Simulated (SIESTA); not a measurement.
The system is SnP.

```
Sn P
1.0
     0.00000    2.77934    2.77934
     2.77934    0.00000    2.77934
     2.77934    2.77934    0.00000
Sn P
1 1
Direct
  0.50000 0.50000 0.50000
  0.00000 0.00000 0.00000
```

The cell comes from a database or a generator and needn't be the stable form of this composition.

| Item | Value |
| --- | --- |
| Program | SIESTA 5.4.2 |
| Task | single point |
| Functional | PBE |
| Potentials or basis | PseudoDojo 0.4 standard (PBE files) |
| Basis | DZP (energy shift 0.002 Ry) |
| Grid cutoff | 500 Ry |
| Energy shift | 0.002 Ry |
| k mesh | 8 × 8 × 8 |
| Occupations | fermi-dirac, width 0.05 eV |
| Spin | no spin polarisation |

On this cell: pressure 3.0 GPa; largest force zero by symmetry; band gap on the k mesh none (metal or under the smearing width).

The same run follows on a disturbed copy (atoms moved at random, drawn with an rms of 0.05 Å):

```
CELL_PARAMETERS angstrom
0.00000 2.77934 2.77934
2.77934 0.00000 2.77934
2.77934 2.77934 0.00000
ATOMIC_POSITIONS crystal
Sn 0.50049 0.49695 0.49559
P 0.98547 0.02026 0.00592
```

**Question.** What does the disturbed cell give?

**Answer.** The energy (extrapolated to zero smearing) moves by +4.4 meV/atom; pressure 3.3 GPa; largest force 0.192 eV/Å; band gap on the k mesh none (metal or under the smearing width).

Forces on the atoms (eV/Å):
```
Sn   0.185 -0.024  0.041
P   -0.185  0.024 -0.042
```

Stress tensor (GPa, compression positive):
```
 4.08 -0.03  0.06
-0.03  2.86  0.00
 0.06  0.00  2.91
```

Caveats: semicore shells carry a single zeta, which can move pressures by several GPa and volumes by a few percent; the basis of atomic orbitals isn't converged, which shifts pressures, moduli and gaps.

Time and hardware: of two timed runs behind this (PBE single point; inputs of 2 atoms), the shorter took 44 s of wall time and the longer 47 s, on one thread of Arm Neoverse V1. Launch command of the longer: `siesta SnP.fdf > SnP.out 2>&1`. The hosts were shared, so the times are rough.
